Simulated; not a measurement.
# Ta2O5 (C2): a series of runs, part 2 of 2

## (5) Relaxation of cell and atoms, r2SCAN+D3(BJ)

input.yaml

```yaml
crystal:
  lattice:
    - [4.418622, -3.326762, 0.0]
    - [4.418622, 3.326762, 0.0]
    - [-4.175894, 0.0, 4.459733]
  atoms:
    - { symbol: Ta, position: [0.794734, 0.768067, 0.880912] }
    - { symbol: Ta, position: [0.231933, 0.205266, 0.119088] }
    - { symbol: O, position: [0.016837, 0.502783, 0.031111] }
    - { symbol: O, position: [0.107214, 0.082077, 0.273689] }
    - { symbol: O, position: [0.917923, 0.892786, 0.726311] }
    - { symbol: O, position: [0.497217, 0.983163, 0.968889] }
    - { symbol: O, position: [0.54314, 0.45686, 0.5] }
hamiltonian:
  xc: r2scan
  pseudopotentials: { kind: paw }
  dispersion: d3bj
kpoints:
  mp_grid: { grid: [6, 6, 6] }
scf:
  occupations: { method: fermi_dirac, width: 0.05 }
output:
  forces: true
  stress: true
  eigenvalues: true
  write_density: true
  write_potential: true
  elf: true
  volumetric_format: npy
relax:
  f_tol: 0.01
  max_steps: 40
  cell: { stress_tol: 0.05 }
```

Potentials or basis: built-in PAW.

Launch:

```console
dft run input.yaml --threads 4 --pin off --max-ram 11264MiB --backend cpu --events-out ev --progress --plain --runs-dir out
```

The log of the run:

```text
Warning: the engine holds no damping parameters fitted to this dispersion correction and functional, so the run takes those fitted to r2scan beside the three-body term, which d3bj leaves out (hamiltonian.dispersion, under Limitations)
Warning: RAYON_NUM_THREADS=4 ignored (pool sized by the plan → 4); use --threads N
Engine: dft, aarch64-unknown-linux-gnu
Pseudopotentials: kind: paw
Pseudopotential: Ta, paw, valence charge 13, recommended cutoff 500 eV (meta_gga), Ta.paw
Pseudopotential: O, paw, valence charge 6, recommended cutoff 500 eV (meta_gga), O.paw
Functional definition: r2SCAN
  parameter k0 = 0.174
  parameter k1 = 0.065
  parameter a1 = 4.9479
  exchange = r2scan_x(k0 = k0, k1 = k1, a1 = a1)
  correlation = r2scan_c
Crystal: 7 atoms, lattice volume = 131.114 Å³
Basis set: ecut = 500 eV, 3307 PW (Γ), exchange–correlation on 180×180×180 points (64 copies of the dense FFT grid, shifted against one another)
Bands: 35, of which v1, the nominal top of the filled ones, is band 28 counted from 1 (27 counted from 0)
Symmetry: 2 space group operations
Space group: C2 (ITA 5), of the structure as read, at distance tolerance 5.1e-5 Å
k-points: 68 of 216 (time reversal used)
Non-local potential: Ta, projectors of the file, l = 0: 3, l = 1: 2, l = 2: 2, l = 3: 1
Non-local potential: O, projectors of the file, l = 0: 2, l = 1: 2, l = 2: 1
PAW form: soft (Blöchl's): semilocal exchange-correlation on the pseudo side does not see the compensation charge
PAW frozen core: Ta, regenerated for the run's functional (the file was generated under x = pbe(κ = 0.804, μ = 0.2195149727645171), c = pbe(β = 0.06672455060314922))
PAW frozen core: O, regenerated for the run's functional (the file was generated under x = pbe(κ = 0.804, μ = 0.2195149727645171), c = pbe(β = 0.06672455060314922))
PAW one-centre angular grid: Ta, 590 points (default); XC on 160 Gauss nodes
PAW one-centre angular grid: O, 302 points (default); XC on 160 Gauss nodes
Initial density: superposition of atomic densities (neutral atoms: chi_scale 0, normalization atom), corrected by the library's trained network
Initial wavefunctions: pseudopotential atomic-orbital guess
Functional: x = r2scan, c = r2scan; τ floored in thin density (d = 2e-4 eV/Å³)
SCF iter   1: F=—  HF=-22739.388423 eV  |F-HF|=—  |Δ(HF+E_count)|=         —  Δρ=8.98e-3  dr2=1.17e-1  dr2_τ=4.43e-1  ethr=1.77e-3  ⟨swp⟩=6.0  Hψ=9655  notcnv=0
preconditioner: auto → Resta (q_TF=auto, 2.368 Å⁻¹)  ε∞=3.8  [insulator: Δε(μ)=3.943 eV  Ē_g=12.152 eV  σ=0.050 eV  W_gap=1.00  n_scr=26 (ndim 8)  ℏωp=20.5 eV  f_vac=0.297  D(μ)=0.00/eV (n_scr^D=0)  ε∞_Penn≈3.8]
SCF iter   2: F=—  HF=-22739.457422 eV  |F-HF|=—  |Δ(HF+E_count)|=   6.90e-2  Δρ=5.04e-3  dr2=1.13e-2  dr2_τ=7.28e-3  ethr=2.09e-4  ⟨swp⟩=2.2  Hψ=4645  notcnv=0  defer=133
SCF iter   3: F=—  HF=-22739.459109 eV  |F-HF|=—  |Δ(HF+E_count)|=   1.69e-3  Δρ=2.28e-3  dr2=4.11e-3  dr2_τ=4.37e-4  ethr=2.02e-5  ⟨swp⟩=2.0  Hψ=3362  notcnv=0  defer=133
SCF iter   4: F=—  HF=-22739.459770 eV  |F-HF|=—  |Δ(HF+E_count)|=   6.62e-4  Δρ=3.47e-4  dr2=1.42e-4  dr2_τ=1.84e-5  ethr=7.33e-6  ⟨swp⟩=2.4  Hψ=3659  notcnv=0  defer=133
SCF iter   5: F=—  HF=-22739.459830 eV  |F-HF|=—  |Δ(HF+E_count)|=   6.01e-5  Δρ=1.75e-4  dr2=4.58e-5  dr2_τ=5.38e-6  ethr=2.54e-7  ⟨swp⟩=2.0  Hψ=3495  notcnv=0  defer=133
SCF iter   6: F=—  HF=-22739.459965 eV  |F-HF|=—  |Δ(HF+E_count)|=   1.35e-4  Δρ=5.57e-5  dr2=8.54e-6  dr2_τ=3.61e-7  ethr=8.19e-8  ⟨swp⟩=2.0  Hψ=3269  notcnv=0  defer=133
SCF iter   7: F=—  HF=-22739.459973 eV  |F-HF|=—  |Δ(HF+E_count)|=   7.51e-6  Δρ=2.10e-5  dr2=8.86e-7  dr2_τ=5.80e-8  ethr=1.53e-8  ⟨swp⟩=2.0  Hψ=3249  notcnv=0  defer=133
SCF iter   8: F=-22739.459974 eV  HF=-22739.459974 eV  |F-HF|=7.16e-8  |Δ(HF+E_count)|=   9.06e-7  Δρ=5.61e-6  dr2=7.47e-8  dr2_τ=1.46e-9  ethr=1.79e-10  ⟨swp⟩=12.8  Hψ=17689  notcnv=0
SCF 1 converged in 8 iterations: F = -22739.459974 eV  dr2 = 7.47e-8
[... 145 lines left out ...]
relax step  12: F+E_penalty+E_count = -22739.59634785 eV  Δ(F+E_penalty+E_count) = -6.034e-5 eV  max|allowed force component| = 1.861e-3 eV/Å  Δτ_max = 0.0000 Å  P = -0.016 GPa  Ω = 117.594 Å³  stress off target by 2.23e-2 GPa  SCF on the basis re-selected at this cell (its energy is not comparable with the rows above)  (5 SCF iters)
basis re-selected at this cell: Δ(F+E_penalty+E_count) = -6.034e-5 eV, ΔP = -0.000 GPa vs the last step (what re-selecting the basis moved, of the pressure what is left beyond the Pulay correction that the steps carried, after the strain that the cell walked since its last selection, with what the two solves' SCF thresholds leave and, on support functions, any second-order correction that the steps lacked; it is no measure of the basis error at this ecutwfc). This SCF's stress stands 2.23e-2 GPa from its target on what of the cell is left free (relax.cell.stress_tol is 5.00e-2 GPa) and its largest allowed force component is 1.86e-3 eV/Å (relax.f_tol is 1.00e-2 eV/Å): within both
SCF converged after 5 iterations
Free energy (F): -22739.596348 eV
Harris-Foulkes:  -22739.596348 eV  (|F-HF|=3.64e-12)
Internal energy: -22739.596348 eV  (E = F + TS)
E sigma→0 (E₀):  -22739.596348 eV
Fermi energy:    5.699985 eV
--- Per-component energies (eV) ---
  E_band       = -727.914293
  E_kinetic    = 1606.617407
  E_local      = -5029.079080  (includes V_loc(G=0)·N_el)
  E_nonlocal   = 268.333179
  E_hartree    = 1882.139416
  E_xc         = -771.879790
  E_vxc        = -967.928435  (∫ρ·V_xc dr)
  E_paw        = -17647.432624  (= ΣΔE_a)
  E_vpaw       = -427.508167  (= ΣTr[D̂ρ^β])
  E_aug_tail   = 0.005320  (compensation charges beyond the density's cutoff)
  E_vtau       = 57.366542  (kinetic-family band-sum trace: ∫τ·v_τ [+ j·A + Jᵃ·Aᵃ] dr)
  E_ewald      = -3046.141606
  E_disp       = -0.486304  (pairwise vdW)
  E_core_change = -1.672265  (= ΣΔE_core)
  E_smearing   = -0.000000  (= −TS)
  E_closure    = 0.000000  (closes the sum)
  Σ components = -22739.596348   (vs F -22739.596348, Δ=0.00e0)
--- Forces (eV/Å), atoms counted from 1 ---
  atom   1  Ta    -0.00026866    -0.00003946    -0.00186076
  atom   2  Ta     0.00026866    -0.00003946     0.00186076
  atom   3  O      0.00006207    -0.00003828    -0.00014576
  atom   4  O      0.00018897    -0.00004687    -0.00009243
  atom   5  O     -0.00018897    -0.00004687     0.00009243
  atom   6  O     -0.00006207    -0.00003828     0.00014576
  atom   7  O      0.00000000     0.00024427    -0.00000000
  max |Σ_I F_I| component: 4.93e-6 eV/Å
--- Stress (GPa, compression-positive) ---
       -0.016314       0.000000      -0.008235
        0.000000      -0.022180      -0.000000
       -0.008229      -0.000000      -0.010922
  P = ⅓ Tr σ = -0.0165 GPa (-0.165 kbar)
--- Band table (eV; the first three rows and the last of 68) ---
  k-point 0: bands = ["-64.9472", "-64.9296", "-31.1994", "-31.0191", "-30.9828", "-30.8947", "-30.8927", "-30.7088", "-14.5540", "-13.7106", "-13.3022", "-13.2671", "-12.9252", "-1.3669", "-0.6742", "-0.5800", "0.0045", "0.3720", "0.6364", "0.6580", "1.0249", "1.9812", "2.2171", "2.7957", "2.8277", "3.0560", "3.4957", "3.8860", "7.8332", "8.1017", "9.1964", "9.6477", "9.7243", "10.7967", "10.9192"]
  k-point 1: bands = ["-64.9471", "-64.9298", "-31.1932", "-31.0200", "-30.9849", "-30.8919", "-30.8862", "-30.7228", "-14.5044", "-13.7089", "-13.3044", "-13.2941", "-12.9440", "-1.3656", "-0.7408", "-0.6248", "0.0531", "0.0838", "0.8248", "0.9274", "1.2489", "1.9221", "2.2523", "2.8028", "2.8070", "2.9633", "3.2634", "3.6053", "8.1507", "8.1511", "9.3380", "9.5883", "9.8856", "10.7907", "10.7993"]
  k-point 2: bands = ["-64.9468", "-64.9300", "-31.1805", "-31.0217", "-30.9896", "-30.8903", "-30.8616", "-30.7583", "-14.4047", "-13.7026", "-13.3194", "-13.3086", "-13.0137", "-1.3647", "-1.0350", "-0.5694", "0.0357", "0.3671", "0.6871", "1.2491", "1.7540", "1.8346", "2.2309", "2.6161", "2.7121", "2.7861", "3.0652", "3.1866", "8.2137", "8.7899", "9.2857", "9.5309", "10.4259", "10.5407", "10.7537"]
  k-point 67: bands = ["-64.9457", "-64.9311", "-31.1594", "-31.0442", "-31.0164", "-30.8676", "-30.8318", "-30.7844", "-14.2315", "-13.7281", "-13.4903", "-13.3056", "-12.9838", "-1.5335", "-1.0257", "-0.5550", "-0.0200", "0.0853", "0.8965", "1.4053", "1.4798", "1.7627", "2.2149", "2.3651", "2.4126", "3.2326", "3.4429", "3.7424", "7.4772", "8.5213", "9.4918", "9.7805", "10.1765", "11.3953", "11.8893"]
--- Relaxed structure (10 steps of the walk, 10 accepted, 2 SCFs on fresh bases) ---
  F+E_penalty+E_count = -22739.59634785 eV   max|allowed force component| = 1.861e-3 eV/Å   (the final SCF, on the basis selected at the relaxed cell)
  cell:  # Å, volume = 117.5937 Å³
    - [4.1278077912989515, -3.431808187116922, 0.3114121754023767]
    - [4.1278077912989515, 3.431808187116922, 0.3114121754023767]
    - [-3.5867455133285393, -1.9283127014598964e-32, 3.8800152185282615]
  atoms:
    - { symbol: Ta, position: [0.7958008837972774, 0.7646690801090208, 0.8810993176516649] }
    - { symbol: Ta, position: [0.23533091989097935, 0.2041991162027227, 0.11890068234833537] }
    - { symbol: O, position: [0.015595630177526812, 0.48447081870078146, 7.134969839484029e-5] }
    - { symbol: O, position: [0.10398711216833986, 0.0728784378277556, 0.29910764470306733] }
    - { symbol: O, position: [0.9271215621722445, 0.8960128878316601, 0.7008923552969333] }
    - { symbol: O, position: [0.5155291812992187, 0.9844043698224734, 0.9999286503016056] }
    - { symbol: O, position: [0.5156327104944137, 0.48436728950558616, 0.5000000000000001] }
```

Run time: 3.8 min. Hardware: 4 threads of Arm Neoverse V1, shared host; peak memory 0.88 GiB.

What came out:

| Property | Result |
| --- | --- |
| Free energy | -22739.5963 eV |
| Relaxed volume | 16.80 Å³/atom |
| Relaxed cell | a = 5.377 Å, b = 5.377 Å, c = 5.284 Å, α = 118.59°, β = 118.59°, γ = 79.32° |
| Space group after relaxing (to 0.05 Å) | C2/m (No. 12) |
| Energy gained by relaxing | 19.5 meV/atom |
| Ionic steps | 12 |
| Pressure after relaxing | 0.0 GPa |
| Band gap on the k mesh | 3.59 eV, indirect (least direct gap 3.73 eV) |

Step by step:
```csv
step,energy change (eV),largest force (eV/Å),volume (Å³)
1,0.0000,0.6628,131.11
2,-0.0797,0.2242,125.37
3,-0.0889,0.2498,125.06
4,-0.1002,0.1696,124.18
5,-0.1278,0.2281,120.54
6,-0.1349,0.3832,117.67
7,-0.1406,0.2827,117.17
8,-0.1425,0.0379,117.05
9,-0.1426,0.0102,117.45
10,-0.1363,0.0104,117.45
11,-0.1363,0.0019,117.59
12,-0.1364,0.0019,117.59
```

Final structure:
```yaml
crystal:
  lattice:
    - [4.12781, -3.43181, 0.31141]
    - [4.12781, 3.43181, 0.31141]
    - [-3.58675, 0.00000, 3.88002]
  atoms:
    - { symbol: Ta, position: [0.79580, 0.76467, 0.88110] }
    - { symbol: Ta, position: [0.23533, 0.20420, 0.11890] }
    - { symbol: O, position: [0.01560, 0.48447, 0.00007] }
    - { symbol: O, position: [0.10399, 0.07288, 0.29911] }
    - { symbol: O, position: [0.92712, 0.89601, 0.70089] }
    - { symbol: O, position: [0.51553, 0.98440, 0.99993] }
    - { symbol: O, position: [0.51563, 0.48437, 0.50000] }
```

Caveat: the plane-wave basis is chosen anew once the cell has moved, so the energies of steps on either side of that aren't comparable; spin-orbit coupling is left out, which moves the levels of the heavy elements; the PAW data sets come from PBE, with cores solved anew for the run's functional, which leaves a small shift of forces and pressure; the dispersion damping was fitted for another functional or another form of the correction.

## (6) Overview

| level | U | cutoff (eV) | hubbard projectors | double counting | gap on the mesh (eV) | pressure (GPa) | relaxed volume (Å³/atom) |
| --- | --- | --- | --- | --- | --- | --- | --- |
| revPBE | - | 420 | - | - | 3.28 | 0.0 | 19.01 |
| PBE+D3(BJ) | - | 420 | - | - | 3.14 | 0.0 | 17.31 |
| PBEsol+U | Ta d U = 8 eV | 420 | ortho-atomic (the default) | fll (the default) | 4.23 | 0.0 | 18.80 |
| r2SCAN+D3(BJ) | - | 500 | - | - | 3.59 | 0.0 | 16.80 |

Alike in all rows: task relaxation of cell and atoms; potentials or basis built-in PAW; no spin polarisation; cell relaxed; k mesh 6 × 6 × 6; smearing fermi-dirac 0.05 eV.

Caveats: the plane-wave basis is chosen anew once the cell has moved, so the energies of steps on either side of that aren't comparable; spin-orbit coupling is left out, which moves the levels of the heavy elements; the PAW data sets come from PBE, with cores solved anew for the run's functional, which leaves a small shift of forces and pressure (some runs); the dispersion damping was fitted for another functional or another form of the correction (some runs).

Absolute energies hang on the potentials; compare differences alone.
